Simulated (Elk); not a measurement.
Crystal: MgSe.

```
Se Mg
1.0
     0.00000    2.72550    2.72550
     2.72550    0.00000    2.72550
     2.72550    2.72550    0.00000
Se Mg
1 1
Direct
  0.50000 0.50000 0.50000
  0.00000 0.00000 0.00000
```

Base run:

- Program: Elk 11.2.3 (patched build)
- Functional: LDA
- Potentials or basis: APW+lo
- rgkmax: 8
- k mesh: 8 × 8 × 8
- Occupations: fermi-dirac, width 0.05 eV
- Spin: no spin polarisation

Its results: band gap on the k mesh 1.66 eV, indirect (least direct gap 2.38 eV).

Question: The run is repeated on the same cell with these changes: functional from LDA to PBEsol. What comes out?

Answer: Band gap on the k mesh 1.78 eV, indirect (least direct gap 2.50 eV).

Run times: of two timed runs behind this (inputs of 2 atoms), the shorter needed 6.3 s of wall time and the longer 7.7 s, on 4 threads of AMD EPYC 7R13 (Zen 3). The hosts were shared with other jobs, which can slow a run.
